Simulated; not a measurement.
**LaAlO3: how the settings move a single-point run**

Question: which choices in the input matter for LaAlO3?

Computed with an electronic-structure code (reference: DFT, PBEsol, PAW with the program's default frozen-core files, scalar-relativistic, unless a step's input says otherwise).

## (1) Starting point

The structure is cubic, space group Pm-3m (No. 221). Conventional cell: a = 3.783 Å, b = 3.783 Å, c = 3.783 Å, α = 90.00°, β = 90.00°, γ = 90.00°. La (site symmetry m-3m) is surrounded by 12 O at 2.67 Å. Al (site symmetry m-3m) has 6 O at 1.89 Å as nearest neighbours. O (site symmetry 4/mmm) is surrounded by 2 Al at 1.89 Å and 4 La at 2.67 Å.

Coordinates:

```
CELL_PARAMETERS angstrom
3.78295 0.00000 0.00000
0.00000 3.78295 0.00000
0.00000 0.00000 3.78295
ATOMIC_POSITIONS crystal
La 0.50000 0.50000 0.50000
Al 0.00000 0.00000 0.00000
O 0.00000 0.50000 0.00000
O 0.00000 0.00000 0.50000
O 0.50000 0.00000 0.00000
```

## (2) Reference

Input file input.yaml:

```yaml
crystal:
  lattice:
    - [3.7829488, 0.0, 0.0]
    - [0.0, 3.7829488, 0.0]
    - [0.0, 0.0, 3.7829488]
  atoms:
    - { symbol: La, position: [0.5, 0.5, 0.5] }
    - { symbol: Al, position: [0.0, 0.0, 0.0] }
    - { symbol: O, position: [0.0, 0.5, 0.0] }
    - { symbol: O, position: [0.0, 0.0, 0.5] }
    - { symbol: O, position: [0.5, 0.0, 0.0] }
kpoints:
  mp_grid: { grid: [6, 6, 6] }
  band_path:
    path:
      - [0.0, 0.0, 0.0]
      - [0.0, 0.5, 0.0]
      - [0.5, 0.5, 0.0]
      - [0.0, 0.0, 0.0]
      - [0.5, 0.5, 0.5]
      - [0.0, 0.5, 0.0]
      - [0.5, 0.5, 0.5]
      - [0.5, 0.5, 0.0]
    npoints: 14
scf:
  occupations: { method: fermi_dirac, width: 0.01 }
hamiltonian:
  xc: pbesol
  pseudopotentials: { kind: paw }
output:
  forces: true
  stress: true
  eigenvalues: true
  efg: { contact_densities: true }
  populations: true
  bader: true
  dos: { projected: true, de: 0.2, e_range: [-14, 8] }
  write_density: true
  write_potential: true
  elf: true
  volumetric_format: npy
```

On the command line:

```
> dft run input.yaml --threads 2 --pin off --max-ram 6144MiB --backend cpu --events-out ev --progress --plain --runs-dir out
```

The main lines of its log:

```text
[...]
Basis set: ecut = 420 eV, 1021 PW (Γ), exchange–correlation on 54×54×54 points (8 copies of the dense FFT grid, shifted against one another)
[...]
k-points: 20 of 216
[...]
SCF iter   1: F=—  HF=-8377.678769 eV  |F-HF|=—  |Δ(HF+E_count)|=         —  Δρ=1.70e-2  dr2=1.30e-1  ethr=1.77e-3  ⟨swp⟩=4.8  Hψ=1905  notcnv=0
preconditioner: auto → Resta (q_TF=auto, 2.499 Å⁻¹)  ε∞=6.3  [insulator: Δε(μ)=3.208 eV  Ē_g=12.009 eV  σ=0.010 eV  W_gap=1.00  n_scr=18 (ndim 8)  ℏωp=27.6 eV  f_vac=0.000  D(μ)=0.00/eV (n_scr^D=0)  ε∞_Penn≈6.3]
SCF iter   2: F=—  HF=-8377.645737 eV  |F-HF|=—  |Δ(HF+E_count)|=   3.30e-2  Δρ=2.83e-3  dr2=2.01e-3  ethr=4.07e-4  ⟨swp⟩=2.1  Hψ=842  notcnv=0  defer=20
[...]
SCF iter   5: F=—  HF=-8377.644872 eV  |F-HF|=—  |Δ(HF+E_count)|=   5.71e-4  Δρ=2.27e-5  dr2=2.29e-7  ethr=3.41e-8  ⟨swp⟩=2.8  Hψ=756  notcnv=0  defer=20
SCF iter   6: F=-8377.644872 eV  HF=-8377.644872 eV  |F-HF|=1.64e-9  |Δ(HF+E_count)|=   1.22e-7  Δρ=4.99e-6  dr2=1.73e-8  ethr=3.13e-10  ⟨swp⟩=10.2  Hψ=2825  notcnv=0
[...]
SCF converged after 6 iterations
Free energy (F): -8377.644872 eV
[...]
E sigma→0 (E₀):  -8377.644872 eV
Fermi energy:    13.128940 eV
[...]
  P = ⅓ Tr σ = -1.8320 GPa (-18.320 kbar)
[...]
```

Run time: 12 s. Hardware: 2 threads of Arm Neoverse V2, shared host; peak memory 0.41 GiB.

## (3) Variant: ecutwfc 250 eV

input.yaml, as its differences from that of step 2:

```diff
@@ -35,7 +35,3 @@
   populations: true
-  bader: true
-  dos: { projected: true, de: 0.2, e_range: [-14, 8] }
-  write_density: true
-  write_potential: true
-  elf: true
-  volumetric_format: npy
+basis:
+  ecutwfc: "250 eV"
```

On the command line:

```
> dft run input.yaml --threads 2 --pin off --max-ram 6144MiB --backend cpu --events-out ev --progress --plain --runs-dir out
```

Log (excerpt; [...] marks lines left out):

```text
Warning: basis.ecutwfc = 250 eV is below the records' recommended 420 eV, and the density's cutoff is lower with it unless basis.ecutrho_ratio is high enough to keep the records' density cutoff: compare with a run at a higher cutoff
La: projections on atomic orbitals take those of the free atom [Kr 4d10] 4f0 5s2 5p6 5d1 6s2, of charge +0.00 (hamiltonian.pseudopotentials.projection_atoms); the dataset's partial waves leave at most 1.9e-5 of an orbital's norm unspanned inside its sphere
La: output.efg is read without spin–orbit coupling, which moves field gradients at and beside such atoms by some per cent and up to a factor of two; PAW files take it under magnetization.noncollinear and magnetization.spin_orbit
[...]
Pseudopotentials: kind: paw
Pseudopotential: La, paw, valence charge 11, recommended cutoff 420 eV (normal)
Pseudopotential: Al, paw, valence charge 3, recommended cutoff 420 eV (normal)
Pseudopotential: O, paw, valence charge 6, recommended cutoff 420 eV (normal)
Functional definition: PBEsol
[...]
Crystal: 5 atoms, lattice volume = 54.137 Å³
Basis set: ecut = 250 eV, 461 PW (Γ), exchange–correlation on 40×40×40 points (8 copies of the dense FFT grid, shifted against one another)
Bands: 21, of which v1, the nominal top of the filled ones, is band 16 counted from 1 (15 counted from 0)
Symmetry: 48 space group operations
Space group: Pm-3m (ITA 221), of the structure as read, at distance tolerance 3.8e-5 Å
k-points: 20 of 216
[...]
SCF iter   1: F=—  HF=-8372.451434 eV  |F-HF|=—  |Δ(HF+E_count)|=         —  Δρ=6.82e-2  dr2=1.18e0  ethr=1.77e-3  ⟨swp⟩=4.5  Hψ=1871  notcnv=0
[...]
SCF iter   7: F=-8372.121824 eV  HF=-8372.121824 eV  |F-HF|=1.83e-9  |Δ(HF+E_count)|=   1.71e-8  Δρ=3.51e-6  dr2=6.40e-9  ethr=3.13e-10  ⟨swp⟩=4.0  Hψ=1272  notcnv=0
[...]
NSCF: frozen V_eff on 99 k-points
SCF converged after 7 iterations
Free energy (F): -8372.121824 eV
[...]
E sigma→0 (E₀):  -8372.121824 eV
Fermi energy:    13.155846 eV
[...]
--- Forces (eV/Å), atoms counted from 1 ---
  atom   1  La     0.00000000    -0.00000000     0.00000000
  atom   2  Al    -0.00000000     0.00000000     0.00000000
  atom   3  O      0.00000000    -0.00000000     0.00000000
  atom   4  O      0.00000000     0.00000000     0.00000000
  atom   5  O     -0.00000000    -0.00000000    -0.00000000
[...]
--- Stress (GPa, compression-positive) ---
        0.200236       0.000000       0.000000
        0.000000       0.200236       0.000000
        0.000000       0.000000       0.200236
  P = ⅓ Tr σ = 0.2002 GPa (2.002 kbar)
--- Band table (eV; the first three rows and the last of 20) ---
  k-point 0: bands = ["-18.8964", "-6.9116", "-4.8987", "-4.8987", "-2.4482", "-2.4482", "-2.4482", "7.0817", "7.0817", "7.0817", "9.9331", "9.9331", "9.9331", "11.4748", "11.4748", "11.4748", "14.8328", "14.8328", "16.3880", "16.6870", "16.6870"]
[...]
--- Löwdin populations: 5 sites ---
  site symbol       q [e]
     0     La      9.9202
     1     Al      1.8496
     2      O      6.6974
     3      O      6.6974
     4      O      6.6974
  spilling = 0.004317 (of n_electrons = 32.000000)
```

Run time: 2.6 s. Hardware: 2 threads of Arm Neoverse V2, shared host; peak memory 0.38 GiB.

Changing the cutoff moves the energy by +1.10 eV/atom, and the pressure goes from -1.8 to 0.2 GPa and the gap on the mesh goes from 3.43 to 3.36 eV. The lower cutoff gives the higher energy: the smaller basis describes the state less well. The log warns that the cutoff is under what these potentials recommend, so the shift is basis error. These settings are too coarse to quote as the system's properties.

## (4) All runs together

```
              run     ending  energy change  pressure (GPa)  gap (eV)  force (eV/Å)  cycles   time
        reference  converged              0            -1.8      3.43          0.00       6   12 s
1: ecutwfc 250 eV  converged  +1.10 eV/atom             0.2      3.36          0.00       7  2.6 s
```

Times don't compare one to one where runs were asked for different outputs or read a saved state (see the inputs); cycles may leave out searches for a lower state.

Residual by cycle in the longest SCF loop of each run; runs are numbered as in the table. The quantity is the density residual dr2, in eV.

```
cycle  reference   run 1
    1       0.13    1.18
    2    0.00201  0.0545
    3     4.5e-4   0.012
    4     1.1e-5  3.7e-5
    5     2.3e-7  1.3e-6
    6     1.7e-8  1.2e-7
    7          -  6.4e-9
```

**Reading.** Changing the cutoff moves the energy by +1.10 eV/atom, and the pressure goes from -1.8 to 0.2 GPa and the gap on the mesh goes from 3.43 to 3.36 eV. The log warns that the cutoff is under what these potentials recommend, so the shift is basis error. Run 1 ran under the cutoff that the potentials recommend, as the log warns, so basis error is mixed into its values. The gap of the reference lacks spin-orbit coupling, though the cell holds La.

The gaps are Kohn-Sham values of a semilocal functional, not quasiparticle or optical gaps.
